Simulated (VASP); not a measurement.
LaS:

```
CELL_PARAMETERS angstrom
0.00000 2.94160 2.94160
2.94160 0.00000 2.94160
2.94160 2.94160 0.00000
ATOMIC_POSITIONS crystal
La 0.00000 0.00000 0.00000
S 0.50000 0.50000 0.50000
```

The cell is a database's computed one.

```yaml
Program: VASP 6.6.1
Task: relaxation of cell and atoms
Functional: RPBE
Potentials_or_basis: VASP PAW PBE potentials, release 64 (La, S)
Cutoff: 600 eV
k_mesh: 12 × 12 × 12
Occupations: gaussian, width 0.1 eV
Spin: no spin polarisation
```

At the start: pressure 1.6 GPa; volume 25.45 Å³/atom.

Question: Where does the relaxation end?

Answer: Over 3 steps the energy falls by 2.6 meV/atom and the volume is 25.99 Å³/atom (+2.1 %); space group Fm-3m (No. 225, to 0.05 Å).

Step by step:
```csv
step,energy change (eV),largest force (eV/Å),pressure (GPa),volume (Å³)
1,0.0000,0.0000,1.60,50.91
2,-0.0023,0.0000,-1.13,52.80
3,-0.0052,0.0000,0.00,51.98
```

Final structure:
```yaml
crystal:
  lattice:
    - [0.00000, 2.96204, 2.96204]
    - [2.96204, 0.00000, 2.96204]
    - [2.96204, 2.96204, 0.00000]
  atoms:
    - { symbol: La, position: [0.00000, 0.00000, 0.00000] }
    - { symbol: S, position: [0.50000, 0.50000, 0.50000] }
```

Caveat: the PAW data sets were made with another functional, which shifts forces and pressure a little.

The RPBE cell relaxation behind this (2 atoms in its input) took 3.7 min (wall time) on one MPI rank of Intel Xeon 6975P-C (Granite Rapids). Launch command: `mpirun -np 1 vasp_std > vasp.out`. The host was shared, so the time is rough.
